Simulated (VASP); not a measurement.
The system is Ti3AlN.

```xyz
5
Lattice="4.1170 0.0000 0.0000 0.0000 4.1170 0.0000 0.0000 0.0000 4.1170" Properties=species:S:1:pos:R:3 pbc="T T T"
Ti    0.0000    2.0585    2.0585
Ti    2.0585    2.0585    0.0000
Ti    2.0585    0.0000    2.0585
Al    0.0000    0.0000    0.0000
N     2.0585    2.0585    2.0585
```

The cell comes from a database or a generator and needn't be the stable form of this composition.

| Property | Result |
| --- | --- |
| Program | VASP 6.6.1 |
| Task | single point |
| Functional | PBE |
| Potentials or basis | VASP PAW PBE potentials, release 64 (Ti_sv, Al, N) |
| Cutoff | 520 eV |
| k mesh | 7 × 7 × 7 |
| Occupations | fermi-dirac, width 0.05 eV |
| Spin | no spin polarisation |

On this cell: pressure 1.3 GPa; largest force zero by symmetry; band gap on the k mesh none (metal or under the smearing width).

The same run follows on a disturbed copy (atoms moved at random, drawn with an rms of 0.05 Å):

```
Ti Al N
1.0
     4.11701    0.00000    0.00000
     0.00000    4.11701    0.00000
     0.00000    0.00000    4.11701
Ti Al N
3 1 1
Cartesian
  0.0104 2.0543 1.9833
  2.0255 2.0697 -0.0200
  2.0375 -0.0251 2.0462
  -0.0331 -0.0028 0.0210
  2.0887 2.0887 2.0729
```

Q: What does the disturbed cell give?

A: The energy (extrapolated to zero smearing) moves by +11.6 meV/atom; pressure 1.7 GPa; largest force 1.143 eV/Å; band gap on the k mesh none (metal or under the smearing width).

Forces in eV/Å, atoms in the order of the input:
```
Ti   0.015 -0.068  0.433
Ti   0.087 -0.250  0.413
Ti  -0.061  1.098 -0.313
Al   0.218  0.091 -0.227
N   -0.260 -0.871 -0.307
```

Stress tensor (GPa, compression positive):
```
 1.56 -0.19 -0.27
-0.19  1.75 -0.06
-0.27 -0.06  1.69
```

Of two timed runs behind this (PBE single point; inputs of 5 atoms), the shorter needed 54 s of wall time and the longer 4.6 min, on one MPI rank of Intel Xeon Platinum 8488C (Sapphire Rapids). Launch command: `mpirun -np 1 vasp_std > vasp.out`. The hosts were shared with other jobs.
